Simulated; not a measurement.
Input and command of a plane-wave DFT calculation:

```yaml
crystal:
  lattice:
    - [-2.77186439, 2.77186439, 2.77186439]
    - [2.77186439, -2.77186439, 2.77186439]
    - [2.77186439, 2.77186439, -2.77186439]
  atoms:
    - { symbol: Mn, position: [0.0, 0.0, 0.0] }
    - { symbol: Ga, position: [0.0, 0.0, 0.5] }
    - { symbol: Ga, position: [0.0, 0.5, 0.0] }
    - { symbol: Ga, position: [0.5, 0.0, 0.0] }
    - { symbol: Ga, position: [0.5, 0.5, 0.5] }
basis:
  ecutwfc: 500
kpoints:
  mp_grid: { grid: [10, 10, 10] }
hamiltonian:
  xc: r2scan
scf:
  occupations: { method: gaussian, width: 0.1 }
  lower_state_search: "off"
output:
  forces: true
  stress: true
  eigenvalues: true
```

```bash
dft run input.yaml --threads 1 --pin off --max-ram 2560MiB --backend cpu --events-out ev --progress --plain --runs-dir out
```

Processor: Intel(R) Xeon(R) Processor @ 2.50GHz (Skylake/Cascade Lake), 1 thread, on a host shared with other jobs.

Problem. Estimate time, memory and problem size.

Solution. About 44 s on 1 thread of Intel(R) Xeon(R) Processor @ 2.50GHz (Skylake/Cascade Lake) (shared host), peak memory 0.69 GiB. It solves 41 bands at 47 k points (the mesh reduced by symmetry) with about 2171 plane waves, in 11 SCF iterations.
